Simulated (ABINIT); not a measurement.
BeSe:

```
CELL_PARAMETERS angstrom
0.00000 2.53500 2.53500
2.53500 0.00000 2.53500
2.53500 2.53500 0.00000
ATOMIC_POSITIONS crystal
Se 0.75000 0.75000 0.75000
Be 0.00000 0.00000 0.00000
```

Program: ABINIT 10.8.3 (patched build). Alike in all runs: task single point; potentials or basis JTH PAW PBE v2.0; no spin polarisation; cell as given; k mesh 9 × 9 × 9; cutoff (eV) 626; smearing fermi-dirac 0.05 eV.

Order these runs on this cell by their band gap on the k mesh, lowest first.
A. level BLYP
B. level PW91
C. level PBEsol

C (2.46 eV), B (2.63 eV), A (2.88 eV).

Caveats: an odd mesh through Γ misses points on the zone boundary, where band edges often lie.

Time and hardware: of two timed runs behind this (inputs of 2 atoms), the shorter took 14 s of wall time and the longer 17 s, on one thread of Arm Neoverse V1. The hosts were shared with other jobs.
